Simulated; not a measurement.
**A run on Li3AlH6**

```yaml
crystal:
  lattice:
    - [2.121206, 1.22467886, 1.66778951]
    - [-2.121206, 1.22467886, 1.66778951]
    - [0.0, -2.44935772, 1.66778951]
  atoms:
    - { symbol: Li, position: [0.252, 0.434, 0.939] }
    - { symbol: Li, position: [0.939, 0.252, 0.434] }
    - { symbol: Li, position: [0.434, 0.939, 0.252] }
    - { symbol: Li, position: [0.748, 0.566, 0.061] }
    - { symbol: Li, position: [0.061, 0.748, 0.566] }
    - { symbol: Li, position: [0.566, 0.061, 0.748] }
    - { symbol: Al, position: [0.5, 0.5, 0.5] }
    - { symbol: Al, position: [0.0, 0.0, 0.0] }
    - { symbol: H, position: [0.296, 0.089, 0.952] }
    - { symbol: H, position: [0.952, 0.296, 0.089] }
    - { symbol: H, position: [0.089, 0.952, 0.296] }
    - { symbol: H, position: [0.704, 0.911, 0.048] }
    - { symbol: H, position: [0.048, 0.704, 0.911] }
    - { symbol: H, position: [0.911, 0.048, 0.704] }
    - { symbol: H, position: [0.207, 0.427, 0.57] }
    - { symbol: H, position: [0.57, 0.207, 0.427] }
    - { symbol: H, position: [0.427, 0.57, 0.207] }
    - { symbol: H, position: [0.793, 0.573, 0.43] }
    - { symbol: H, position: [0.43, 0.793, 0.573] }
    - { symbol: H, position: [0.573, 0.43, 0.793] }
kpoints:
  mp_grid: { grid: [5, 5, 5] }
scf:
  occupations: { method: fermi_dirac, width: 0.02 }
  max_iter: 75
hamiltonian:
  xc: pbe
  pseudopotentials: { kind: paw }
output:
  forces: true
  stress: true
  populations: true
  efg:
    quadrupole_moments_barn: { Li: -0.0401, Al: 0.1466, H: 0.00285783 }
    contact_densities: true
```

```sh
dft run input.yaml --threads 1 --pin off --max-ram 2560MiB --backend cpu --events-out ev --progress --plain --runs-dir out
```

(1) What happens when this input is run?

Results:

(1) The loop closes, but the program's own check refuses the result. The input holds a lattice far too small. The program says:

```
Error: refused after 8 iterations: one_centre_occupation = 3.17e0 (threshold 2.00e0); read on the Al atom at site 6 (counted from 0), in its partial waves of l = 2. The loop had accepted its state. The figure is how many electrons the atom's PAW partial-wave expansion lays in one spin orbital inside its sphere. Of a state that the partial waves describe, at an atom whose sphere does not reach far into another's, it is at most what a level can hold: about one, and more with the corrected tetrahedra; the threshold leaves room over one …
```

```
SCF iter   1: F=—  HF=-2253.206815 eV  |F-HF|=—  |Δ(HF+E_count)|=         —  Δρ=7.36e-1  dr2=4.61e1  ethr=1.77e-3  ⟨swp⟩=11.2  Hψ=7388  notcnv=0  defer=87
preconditioner: auto → none  [insulator: Δε(μ)=2.722 eV  Ē_g=29.413 eV  σ=0.020 eV  W_gap=1.00  n_scr=6 (ndim 8)  ℏωp=35.7 eV  f_vac=0.000  D(μ)=0.00/eV (n_scr^D=0)  ε∞_Penn≈2.5]
SCF iter   2: F=—  HF=-2265.330909 eV  |F-HF|=—  |Δ(HF+E_count)|=    1.21e1  Δρ=3.41e-1  dr2=8.49e0  ethr=1.77e-3  ⟨swp⟩=5.5  Hψ=2568  notcnv=0  defer=295
SCF iter   3: F=—  HF=-2267.095118 eV  |F-HF|=—  |Δ(HF+E_count)|=    1.76e0  Δρ=3.39e-2  dr2=4.34e-2  ethr=1.77e-3  ⟨swp⟩=4.7  Hψ=1886  notcnv=0  defer=295
SCF iter   4: F=—  HF=-2267.145372 eV  |F-HF|=—  |Δ(HF+E_count)|=   5.03e-2  Δρ=7.83e-3  dr2=5.78e-3  ethr=1.21e-4  ⟨swp⟩=4.6  Hψ=1886  notcnv=0  defer=291
SCF iter   5: F=—  HF=-2267.146245 eV  |F-HF|=—  |Δ(HF+E_count)|=   8.73e-4  Δρ=2.23e-3  dr2=8.51e-4  ethr=1.61e-5  ⟨swp⟩=4.8  Hψ=1744  notcnv=0  defer=291
SCF iter   6: F=—  HF=-2267.146064 eV  |F-HF|=—  |Δ(HF+E_count)|=   1.80e-4  Δρ=3.60e-4  dr2=1.28e-5  ethr=2.36e-6  ⟨swp⟩=3.0  Hψ=1083  notcnv=0  defer=291
SCF iter   7: F=—  HF=-2267.145943 eV  |F-HF|=—  |Δ(HF+E_count)|=   1.22e-4  Δρ=4.33e-5  dr2=1.41e-7  ethr=3.56e-8  ⟨swp⟩=3.6  Hψ=1253  notcnv=0  defer=291
SCF iter   8: F=-2267.145943 eV  HF=-2267.145943 eV  |F-HF|=1.05e-10  |Δ(HF+E_count)|=   1.05e-8  Δρ=5.91e-6  dr2=2.27e-9  ethr=2.78e-10  ⟨swp⟩=18.6  Hψ=7708  notcnv=0
```

Against a sound input the change was `crystal.lattice`: [[4.0085, 2.314308554, 3.1516666667], [-4.0085, 2.314308554, 3.1516666667], [0.0, -4.6286171081, 3.1516666667]] → [[2.121206, 1.22467886, 1.66778951], [-2.121206, 1.22467886, 1.66778951], [0.0, -2.44935772, 1.66778951]]; `scf.max_iter`: not typed → 75.

With the sound settings the run converges and gives V_zz (10²¹ V/m²) Li -0.053 (η 0.55), Al7 0.70 (η 0.00), Al8 -0.43 (η 0.00), H9 0.60 (η 0.23), H15 0.63 (η 0.10); a site carries the number of its first atom in the input. With these PAW files V_zz is typically within 2 to 3 % of all-electron values, but misses above 10 % occur on Li.

Timing: of two timed runs behind this (inputs of 20 atoms; 1 unconverged or failed), the shorter lasted 3.4 s of wall time and the longer 13 s, on one thread of Arm Neoverse V1. The hosts were shared with other jobs. The program was a development build.
